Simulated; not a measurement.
A first try at a charge-density difference against the sublattices of ZrIr2, space group Fd-3m, using the program through its Python package.

Script `drho_zrir2.py`:
```python
"""Density of ZrIr2 less that of its sublattices."""

import dft as az
import numpy as np

VECTORS = np.array([
    [0.0, 3.6795, 3.6795],
    [3.6795, 0.0, 3.6795],
    [3.6795, 3.6795, 0.0],
])
SITES = [
    ("Zr", [0.0, 0.0, 0.0]),
    ("Zr", [0.25, 0.25, 0.25]),
    ("Ir", [0.625, 0.625, 0.625]),
    ("Ir", [0.125, 0.625, 0.625]),
    ("Ir", [0.625, 0.625, 0.125]),
    ("Ir", [0.918467, 0.081533, 0.081533]),
]


def on_lattice(cell):
    crystal = az.Crystal(lattice=az.Lattice.of(cell))
    for symbol, position in SITES:
        crystal = crystal.atom(symbol, position)
    return crystal


def main() -> None:
    # one cutoff and one grid for all runs, so that the fields can be subtracted
    def solve(crystal):
        return (
            crystal.calculation()
            .functional("PBEsol")
            .occupations("cold", width=0.1)
            .scf(max_iterations=65)
            .basis(460, grid_basis="typed")
            .kpoints(6, 6, 6)
            .density()
            .run(threads=1)
        )


    whole = solve(on_lattice(VECTORS))
    difference = whole.density().channels[0].density_e_per_ang3.copy()
    binding = whole.report["free_energy_ev"]
    for element in ["Zr", "Ir"]:
        part = az.Crystal(lattice=az.Lattice.of(VECTORS))
        for symbol, position in SITES:
            if symbol == element:
                part = part.atom(symbol, position)
        alone = solve(part)
        difference -= alone.density().channels[0].density_e_per_ang3
        binding -= alone.report["free_energy_ev"]
        print(f"{element} sublattice: {alone.report['n_electrons']:g} electrons, {alone.report['n_iterations']} iterations")

    voxel = abs(np.linalg.det(VECTORS)) / difference.size
    print(f"energy of the crystal less its unpolarised sublattices: {binding / len(SITES):.4f} eV/atom")
    print(f"net charge of the difference {difference.sum() * voxel:.5f} e, charge rearranged {0.5 * np.abs(difference).sum() * voxel:.3f} e")
    print(f"extremes {difference.min():.4f} and {difference.max():.4f} e/A^3")
    for (symbol, position) in SITES:
        index = tuple(int(round(p * n)) % n for p, n in zip(position, difference.shape))
        print(f"  change of the pseudo-density at the grid point nearest {symbol}: {difference[index]:+.4f} e/A^3")


if __name__ == "__main__":
    main()
```

Output of `python drho_zrir2.py`:
```text
Traceback (most recent call last):
  File "drho_zrir2.py", line 66, in <module>
    main()
    ~~~~^^
  File "drho_zrir2.py", line 43, in main
    whole = solve(on_lattice(VECTORS))
  File "drho_zrir2.py", line 39, in solve
    .run(threads=1)
     ~~~^^^^^^^^^^^
  ...
dft.NonConvergedError: refused after 14 iterations: one_centre_occupation = 3.36e0 (threshold 2.00e0); read on the Ir atom at site 5 (counted from 0), in its partial waves of l = 1. The loop had accepted its state. The figure is how many electrons the atom's PAW partial-wave expansion lays in one spin orbital inside its sphere. Of a state that the partial waves describe, at an atom whose sphere does not reach far into another's, it is at most what a level can hold: about one, and more with the corrected tetrahedra; the threshold leaves room over one. Most likely the run has filled a ghost state, a level that the dataset's projectors bind and the atom lacks (a dataset that is sound under one functional can have one under another), or spheres, of atoms or of an atom and its images, overlap so deeply that the expansion counts electrons twice. The SCF's residuals do not see that, and the energy, the forces and the levels can be wrong by many eV: no result is given. To try: another dataset for the element (`hamiltonian.pseudopotentials`: `source: dft` if the run read another table, another `kind`, or another file under `paw`); where atoms stand so close that spheres overlap [...]
```
(Library frames cut from the traceback.)

Why does it end like this?

The fault: two atoms almost overlap. The correction:

```diff
--- before
+++ after
@@ -16,3 +16,3 @@
     ("Ir", [0.625, 0.625, 0.125]),
-    ("Ir", [0.918467, 0.081533, 0.081533]),
+    ("Ir", [0.625, 0.125, 0.625]),
 ]
```

The mended script runs so:

```console
$ python drho_zrir2.py
Zr sublattice: 24 electrons, 7 iterations
Ir sublattice: 68 electrons, 7 iterations
energy of the crystal less its unpolarised sublattices: -3.0563 eV/atom
net charge of the difference 0.00000 e, charge rearranged 1.323 e
extremes -0.1477 and 0.1705 e/A^3
  change of the pseudo-density at the grid point nearest Zr: -0.1035 e/A^3
  change of the pseudo-density at the grid point nearest Zr: -0.1035 e/A^3
  change of the pseudo-density at the grid point nearest Ir: -0.0447 e/A^3
  change of the pseudo-density at the grid point nearest Ir: -0.0447 e/A^3
  change of the pseudo-density at the grid point nearest Ir: -0.0447 e/A^3
  change of the pseudo-density at the grid point nearest Ir: -0.0447 e/A^3
```

What to keep in mind:
- For a metal this k-point mesh is coarse: on a finer one energies can move by several to tens of meV an atom and pressures by half a GPa or more, differences at one mesh by less.
- Spin-orbit coupling, which matters for elements this heavy, is left out.
- Grid values close to the nuclei reflect the PAW or pseudopotential construction, not the all-electron fields.
- The structure is a deposited one; some such entries were measured under pressure or heat, so a shift against it needn't be the functional's error alone.
- Charge moved counts every rearrangement, bonding and polarisation too, and is no transfer between atoms; the bare sublattices are artificial references. Values near the nuclei depend on the potentials.
- It ran for 8.1 s on 1 thread of Arm Neoverse V2 (shared host), peak memory 0.47 GiB.
